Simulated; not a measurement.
## How far is PAW off for GdTiSi?

```
Gd Ti Si
1.0
     4.04600    0.00000    0.00000
     0.00000    4.04600    0.00000
     0.00000    0.00000    7.64000
Gd Ti Si
2 2 2
Direct
  0.50000 0.00000 0.65100
  0.00000 0.50000 0.34900
  0.00000 0.00000 0.00000
  0.50000 0.50000 0.00000
  0.50000 0.00000 0.24400
  0.00000 0.50000 0.75600
```

Atom numbers follow the list: Gd1, Gd2, Ti3, Ti4, Si5, Si6.

The cell is COD entry 1521559, as deposited and not checked against the literature; nothing was relaxed.

Where the f shell is localised, expect the real compound to differ from this run without U.

Other magnetic orders may lie lower; this is the state that the run reached.

No spin–orbit coupling, which matters for the heavy atoms here.

All numbers are computed: DFT, PBE, PAW with the program's default frozen-core files, scalar-relativistic; DFT, PBE, all-electron LAPW, scalar-relativistic.

For PAW: a Γ-centred 8×8×4 k mesh, Fermi–Dirac smearing of 0.05 eV, cutoff 420 eV, spin-polarised from start moments Gd1 7, Gd2 7 μB. LAPW targets a basis error of 1 meV/atom. The runs share mesh, smearing and spin set-up. Plane-wave (PAW) pressures include the program's estimate of the Pulay term.

Stress and pressure are positive in compression.

Levels count from the Fermi level.

PAW results:

```
                              quantity     PAW
                        pressure (GPa)   -0.13
                       stress xx (GPa)   -0.21
                       stress zz (GPa)    0.01
                force on Gd1, z (eV/Å)   0.079
                force on Si5, z (eV/Å)  -0.659
               moment of the cell (μB)  13.901
highest filled spin-up level at A (eV)  -0.371
  lowest empty spin-up level at A (eV)   0.243
highest filled spin-up level at Γ (eV)  -0.326
  lowest empty spin-up level at Γ (eV)   0.031
highest filled spin-up level at X (eV)  -0.476
  lowest empty spin-up level at X (eV)   0.236
```

Task: What does LAPW (all electrons) give for the same quantities?

Result: 
| quantity | LAPW |
| --- | --- |
| pressure (GPa) | -0.15 |
| stress xx (GPa) | -0.23 |
| stress zz (GPa) | 0.01 |
| force on Gd1, z (eV/Å) | 0.080 |
| force on Si5, z (eV/Å) | -0.657 |
| moment of the cell (μB) | 13.894 |
| highest filled spin-up level at A (eV) | -0.370 |
| lowest empty spin-up level at A (eV) | 0.247 |
| highest filled spin-up level at Γ (eV) | -0.321 |
| lowest empty spin-up level at Γ (eV) | 0.033 |
| highest filled spin-up level at X (eV) | -0.475 |
| lowest empty spin-up level at X (eV) | 0.237 |

Time and hardware: of two timed runs behind this (inputs of 6 atoms), the shorter took 87 s of wall time and the longer 4.4 min, on 2 threads (processor not recorded). The program was a development build.
